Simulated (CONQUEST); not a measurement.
# SiC (Moissanite 3C): single point with PBE

SiC (Moissanite 3C):

```
Si C
1.0
     3.08157    0.00000    0.00000
     0.00000    3.08157    0.00000
     0.00000    0.00000    4.35800
Si C
2 2
Cartesian
  0.0000 0.0000 0.0000
  1.5408 1.5408 2.1790
  0.0000 1.5408 1.0895
  1.5408 0.0000 3.2685
```

```yaml
Program: CONQUEST 1.3
Task: single point
Functional: PBE
Potentials_or_basis: PseudoDojo NC PBE, SZP, grid cutoff 120 Ha
k_mesh: 9 × 9 × 6
Occupations: fermi-dirac, width 0.05 eV
Spin: no spin polarisation
Solver: diagonalisation
SCF_tolerance: 1e-06
```

The pressure is 12.4 GPa, the band gap on the k mesh is 1.47 eV and the mulliken charges are Si +0.69; C -0.69 e.

Run time: 22 s on 1 thread of AMD EPYC 9R45 96-Core Processor (Zen 5), with other jobs on the host, peak memory 0.39 GiB.

The gap isn't set beside the measured one, since this odd mesh misses points on the zone boundary.

Caveat: the atomic basis is small; Mulliken charges move with the basis; an odd mesh through Γ misses points on the zone boundary, where band edges often lie; the basis of atomic orbitals isn't converged, which shifts pressures, moduli and gaps; the run breaks the cell's symmetry a little.
